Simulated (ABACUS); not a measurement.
NbRu under changes of volume

One of the cells (16.139 Å³/atom); the others are scaled copies at fixed shape and fractional positions:

```xyz
2
Lattice="3.1840 0.0000 0.0000 0.0000 3.1840 0.0000 0.0000 0.0000 3.1840" Properties=species:S:1:pos:R:3 pbc="T T T"
Ru    1.5920    1.5920    1.5920
Nb    0.0000    0.0000    0.0000
```

| Quantity | Value |
| --- | --- |
| Program | ABACUS 3.10.1 |
| Functional | PBE |
| Potentials or basis | PseudoDojo NC SR 0.4.1 PBE standard |
| Cutoff | 1361 eV |
| Density cutoff | 5442 eV |
| Basis | DZP LCAO (the cutoffs set its grid) |
| k mesh | 8 × 8 × 8 |
| Occupations | fermi-dirac, width 0.05 eV |
| Spin | no spin polarisation |

| volume (Å³/atom) | energy over the lowest point (meV/atom) | pressure (GPa) |
| --- | --- | --- |
| 15.171 | 37.64 | 14.8 |
| 15.494 | 14.24 | 8.8 |
| 15.817 | ? | ? |
| 16.139 | 0.00 | -1.2 |
| 16.462 | 6.86 | -5.4 |
| 16.785 | 22.14 | -9.4 |
| 17.108 | 44.71 | -12.7 |

Task: What does the run at 15.817 Å³/atom give?

Result: Energy over the lowest point 2.13 meV/atom; pressure 3.5 GPa.

Worked out: A Birch-Murnaghan fit of order 3 (a polynomial in V^(-2/3)) to the other rows has its minimum at 16.05 Å³/atom with B0 = V·E''(V) = 231 GPa and B' = 4.1. It gives 2.07 meV/atom at 15.817 Å³/atom, against the run's 2.13, and -dE/dV = 3.5 GPa, against 3.5.

Energies are extrapolated to zero smearing.

Caveats: the atomic orbitals were generated for these runs and aren't a published set; the basis of atomic orbitals isn't converged, which shifts pressures, moduli and gaps.

Cost: 7 timed runs behind this (PBE equation of state; inputs of 2 atoms) took 3.9 to 4.2 s of wall time each (median 4 s), on 4 MPI ranks of Intel Xeon 6975P-C (Granite Rapids). Launch command: `OMP_NUM_THREADS=1 mpirun -np 4 abacus > log`. The hosts were shared with other jobs, which can slow a run.
